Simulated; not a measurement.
## ZrO2: Ti on a Zr site

Level of theory: PBEsol, no spin polarisation, scalar-relativistic; plane waves to 420 eV (PAW set soft_2), k-mesh 2×2×2 shifted by half a step.

The relaxed host crystal (Kohn–Sham gap 3.59 eV):

```
Zr O
1.0
     5.12821    0.00000   -0.00738
     0.00000    5.21126    0.00000
    -0.87702    0.00000    5.22234
Zr O
4 8
Direct
  0.72281 0.95676 0.79061
  0.72281 0.54324 0.29061
  0.27719 0.45676 0.70939
  0.27719 0.04324 0.20939
  0.07003 0.16343 0.84125
  0.07003 0.33657 0.34125
  0.55139 0.25773 0.02034
  0.44861 0.75773 0.47966
  0.55139 0.24227 0.52034
  0.44861 0.74227 0.97966
  0.92997 0.66343 0.65875
  0.92997 0.83657 0.15875
```

Supercell of 24 atoms, rows of the matrix [[1,0,1],[-1,1,0],[-1,-1,0]] times the cell vectors; Ti on a Zr site at (0.723, 0.957, 0.791) in fractions of the cell above. Atoms are relaxed at the host's cell. The cell loses 1 of its 8 Zr, so this is a heavily doped crystal.

Distances from the Ti atom (Å), by shell of the perfect crystal:

| shell | perfect crystal | relaxed, charge 0 |
| --- | --- | --- |
| 2 O | 2.05 | 1.88 (1.85 to 1.90) |
| 3 O | 2.16 (2.15 to 2.17) | 2.09 (2.00 to 2.15) |
| 2 O | 2.24 (2.23 to 2.25) | 2.35 (2.32 to 2.38) |

```
charge  gap of the cell on the mesh (eV)           carriers
     0                              3.08  none in the bands
```

On this mesh the host's own supercell has a gap of 3.87 eV.

Formation energy of the neutral defect: 1.60 eV, taking atoms from and to the elements' standard states (no corrections for gases), so it belongs to those chemical potentials alone.

Caveats: semilocal functionals make gaps too small, which shifts levels too; small supercell, so energies and levels can be off by tenths of an eV; only one start was made, so other minima are possible.

Ti replaces Zr isovalently, so the absence of carriers fits Ti⁴⁺ with a formally empty 3d shell. The relaxation is not a uniform contraction. The two shortest Ti–O bonds shrink to 1.88 Å, while the two longest stretch to 2.35 Å and become weak contacts. Ti⁴⁺ is too small for the sevenfold Zr site and moves off-centre, trading distant neighbours for a few strong bonds; second-order mixing of O 2p with empty Ti 3d states probably assists this.

On the same mesh the gap falls from 3.87 to 3.08 eV. The likely reason is that Ti 3d states lie below the Zr 4d states that form the host's conduction-band edge, making Ti a potential electron trap, though no reduced state was computed to test this. The positive formation energy need not mean a poor fit in the lattice: Zr binds oxygen more strongly than Ti does, so exchanging the two against their metals is costly in itself. Solubility would have to be judged against TiO2 instead.

Timing: 4 of the runs behind this (inputs of 12 to 24 atoms) needed 2.3 to 30 s of wall time each, on 8 threads of Arm Neoverse V1. For example: PBEsol single point (24 atoms), 2.3 s; PBEsol cell relaxation (12 atoms), 27 s; PBEsol relaxation (24 atoms), 30 s. Launch command: `dft run input.yaml --threads 8 --pin off --max-ram 16384MiB --backend cpu --events-out ev --progress --plain --runs-dir out`. The times give a sense of scale, and aren't a controlled comparison. The machines were shared, so the times are rough. The program was a development build.
